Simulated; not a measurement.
## PbS: the change of pressure and energy above lowest point with volume scale

All results are calculated. Free energy against uniform scaling of the volume at fixed shape and fractions; periodic cell, basis, potentials, k mesh and filling as listed.

The cell before it is scaled or strained (space group Cmc2_1, No. 36):
```
CELL_PARAMETERS angstrom
2.05690 -3.56580 0.00000
2.05690 3.56580 0.00000
0.00000 0.00000 7.55990
ATOMIC_POSITIONS crystal
Pb 0.00103 0.99897 0.48673
Pb 0.99897 0.00103 0.98673
S 0.66714 0.33286 0.69247
S 0.33286 0.66714 0.19247
```

Settings of every row: functional LDA; dispersion none; potentials PAW; wave cutoff 420 eV; density cutoff 1680 eV; k mesh 6x6x4; k shift 0x0x0; occupations fermi dirac; smearing width 0.05 eV; spin none.

Limits: coarse k mesh, up to 40 meV an atom off; no spin-orbit coupling, which can matter with elements this heavy; the cell comes from a prototype or a list of computed structures and needn't be the stable phase.

```
row  volume scale  V (Å³/atom)  pressure (GPa)  energy above lowest point (meV/atom)
  1          0.88       24.397            4.41                                  19.1
  2          0.92       25.506            1.22                                     0
  3          0.96       26.615           -1.33                                   0.7
  4             1       27.724           -3.38                                  17.3
  5          1.04       28.833           -5.01                                  46.5
  6          1.08       29.942               ?                                     ?
  7          1.12       31.051           -7.31                                   133
```

Question: what pressure and energy above lowest point should row 6 give?

Worked fit of pressure. Take u = (V_r/V)^(2/3) − 1 with V_r = 27.169 Å³ an atom, which is twice the finite (Eulerian) strain; such expansions in the strain, on which the Birch-Murnaghan equation of state is built, carry the rest volume and the bulk modulus. The shown rows have u = 0.07438, 0.04301, 0.01383, -0.01339, -0.03885, -0.08519. Least squares give pressure = −2.413 + 75.04 × u + 215.7 × u² + 114 × u³ GPa; a parabola predicts inner rows, each left out in turn, worse (root mean square 0.018 against 0.0047 GPa). All shown rows lie on it to the printed digit. The pressure vanishes at u = 0.0296, or V = 26.01 Å³ an atom, and there the bulk modulus at fixed shape and fractions is B = −V dP/dV = (2/3)(1 + u) dP/du = 60.5 GPa. Letting shape and atoms relax would as a rule lower it, by much in layered, chain or molecular crystals. The withheld row has u = -0.06274, so the fit gives −2.413 + 75.04 × (-0.06274) + 215.7 × (-0.06274)² + 114 × (-0.06274)³ = -6.30 GPa.

The calculation gave -6.3 GPa. The fit meets it to the printed digit.

Worked fit of energy above lowest point. Take u = (V_r/V)^(2/3) − 1 with V_r = 27.169 Å³ an atom, which is twice the finite (Eulerian) strain; such expansions in the strain, on which the Birch-Murnaghan equation of state is built, carry the rest volume and the bulk modulus. The shown rows have u = 0.07438, 0.04301, 0.01383, -0.01339, -0.03885, -0.08519. Least squares give energy above lowest point = 7.24 − 613.8 × u + 10269 × u² + 1713 × u³ meV/atom; a parabola predicts inner rows, each left out in turn, worse (root mean square 0.28 against 0.037 meV/atom). All shown rows lie on it to the printed digit. Its lowest point lies at u = 0.0297, or V = 26 Å³ an atom, and the curvature there gives the bulk modulus at fixed shape and fractions, B = (4/9)(1 + u)² E″(u)/V = 60.5 GPa. Letting shape and atoms relax would as a rule lower it, by much in layered, chain or molecular crystals. The withheld row has u = -0.06274, so the fit gives 7.24 − 613.8 × (-0.06274) + 10269 × (-0.06274)² + 1713 × (-0.06274)³ = 85.7 meV/atom.

The calculation gave 85.8 meV/atom. The fit lies 0.1 meV/atom (0.075 % of the column's range) below it, one unit of the last digit.

Run times: 6 timed runs behind this (inputs of 4 atoms) took 4.7 to 5.6 s of wall time each (median 5.1 s), on one thread of Intel Xeon at 2.3 GHz. The hosts were shared with other jobs. The program was a development build.
